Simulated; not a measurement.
Crystal: K2PtC2.

```
CELL_PARAMETERS angstrom
5.13834 0.00000 0.00000
-2.56917 4.44993 0.00000
0.00000 0.00000 5.19454
ATOMIC_POSITIONS crystal
Pt 0.00000 0.00000 0.50000
K 0.66667 0.33333 0.22176
K 0.33333 0.66667 0.77824
C 0.00000 0.00000 0.12211
C 0.00000 0.00000 0.87789
```

The cell comes from a database or a generator and needn't be the stable form of this composition.

| Item | Value |
| --- | --- |
| Program | unnamed code |
| Task | single point |
| Functional | PBE |
| Potentials or basis | built-in PAW |
| Cutoff | 420 eV (not typed: the program's choice for these potentials) |
| k mesh | 6 × 6 × 5 |
| Occupations | fermi-dirac, width 0.05 eV |
| Spin | no spin polarisation |

On this cell: pressure 1.4 GPa; largest force 0.295 eV/Å; band gap on the k mesh 1.57 eV, indirect (least direct gap 1.58 eV).

The same run follows on a disturbed copy (atoms moved at random, drawn with an rms of 0.05 Å):

```
Pt K C
1.0
     5.13834    0.00000    0.00000
    -2.56917    4.44993    0.00000
     0.00000    0.00000    5.19454
Pt K C
1 2 2
Direct
  0.00622 0.99789 0.50563
  0.66731 0.33715 0.22029
  0.33714 0.66478 0.77738
  0.99564 0.99638 0.12720
  0.99031 0.99471 0.88303
```

Question: What changes?

Answer: The energy moves by +3.8 meV/atom; pressure 1.4 GPa; largest force 0.481 eV/Å; band gap on the k mesh 1.55 eV, indirect (least direct gap 1.57 eV).

Forces on the atoms (eV/Å):
```
Pt  -0.466 -0.056 -0.102
K    0.032 -0.065  0.020
K   -0.069 -0.012  0.000
C    0.160  0.054  0.342
C    0.342  0.079 -0.260
```

Stress tensor (GPa, compression positive):
```
0.83 0.09 0.01
0.09 0.92 0.02
0.01 0.02 2.32
```

Caveats: odd divisions of the mesh miss points on the zone boundary, where band edges often lie, so the gap on the mesh can be too wide; spin-orbit coupling is left out, which moves the levels of the heavy elements.

A k mesh can miss the band edges.

Timing: of two timed runs behind this (PBE single point; inputs of 5 atoms), the shorter took 3.1 s of wall time and the longer 15 s, on 2 threads of Intel Xeon at 2.7 GHz. Launch command: `dft run input.yaml --threads 2 --pin off --max-ram 5120MiB --backend cpu --events-out ev --progress --plain --runs-dir out`. The hosts were shared with other jobs. The program was a development build.
